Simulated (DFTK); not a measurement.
Set up this calculation in DFTK 0.8.2, as the native input.

```yaml
Task: single point
Functional: PBEsol
Potentials_or_basis: dojo.nc.sr.pbesol.v0_4_1.standard.upf (PBEsol)
Cutoff: 1143 eV
k_mesh: 8 × 8 × 5
Occupations: fermi-dirac, width 0.05 eV
Spin: no spin polarisation
Valence_electrons: As 15, Ti 12
SCF_tolerance_on_the_density: 1e-06
```

The system is TiAs.

```xyz
4
Lattice="3.6802 0.0000 0.0000 -1.8401 3.1871 0.0000 0.0000 0.0000 6.0237" Properties=species:S:1:pos:R:3 pbc="T T T"
As    0.0000    2.1248    1.5059
As    1.8401    1.0624    4.5178
Ti    0.0000    0.0000    0.0000
Ti    0.0000    0.0000    3.0118
```

The cell is a database's computed one.

These files were run (other wordings do the same):

run.jl

```julia
using DFTK
using PseudoPotentialData
using Unitful, UnitfulAtomic
using LinearAlgebra, Printf
include("save.jl")
disable_threading()

# lattice vectors are the columns
lattice = austrip(1u"Å") * [  3.6801875022  -1.8400937511            0.0;
                      0.0   3.1871358676            0.0;
                      0.0            0.0     6.02366704]
symbols   = [:As, :As, :Ti, :Ti]
positions = [[0.3333333333, 0.6666666667, 0.25],
             [0.6666666667, 0.3333333333, 0.75],
             [0.0, 0.0, 0.0],
             [0.0, 0.0, 0.5]]
pseudopotentials = PseudoFamily("dojo.nc.sr.pbesol.v0_4_1.standard.upf")
elements = Dict(s => ElementPsp(s, pseudopotentials) for s in unique(symbols))
atoms    = [elements[s] for s in symbols]

build_model(lattice, positions; symmetries=true) =
    model_DFT(lattice, atoms, positions;
              functionals=PBEsol(),
              temperature=austrip(0.05u"eV"),
              smearing=Smearing.FermiDirac(),
              symmetries)
Ecut  = 42.0  # hartree
kgrid = [8, 8, 5]
tol   = 1e-6
to_GPa = ustrip(uconvert(u"GPa", 1u"hartree/bohr^3"))

model = build_model(lattice, positions)
basis = PlaneWaveBasis(model; Ecut, kgrid)
display(basis)
scfres = self_consistent_field(basis;
                               tol,
                               nbandsalg=AdaptiveBands(model; n_bands_converge=34))
display(scfres.energies)
@printf "Fermi level: %.6f eV\n" ustrip(auconvert(u"eV", something(scfres.εF, NaN)))
forces = compute_forces_cart(scfres)
println("Forces (eV/Å)")
for (s, f) in zip(symbols, forces)
    @printf "%-3s %12.6f %12.6f %12.6f\n" s ustrip.(auconvert.(u"eV/Å", f))...
end
stress = compute_stresses_cart(scfres)
println("Stress (GPa)")
display(round.(stress * to_GPa; digits=4))
println("Levels at the first k-point (eV): ", round.(ustrip.(auconvert.(u"eV", scfres.eigenvalues[1][1:scfres.n_bands_converge])); digits=4))
save_scf!(scfres; forces, stress)
```

Potentials or basis: dojo.nc.sr.pbesol.v0_4_1.standard.upf (PBEsol).

Launch:

```sh
$ julia --threads=1 run.jl  # save.jl only writes the numbers to a file and isn't shown; printed stress counts tension as positive; times include loading and compiling
```

Results of the run:

```yaml
Pressure: -3.5 GPa
Band_gap_on_the_k_mesh: none (metal or under the smearing width)
```

Wall time 4.8 min on 1 thread of Intel(R) Xeon(R) 6975P-C (Granite Rapids), with other jobs on the host, peak memory 2.8 GiB.
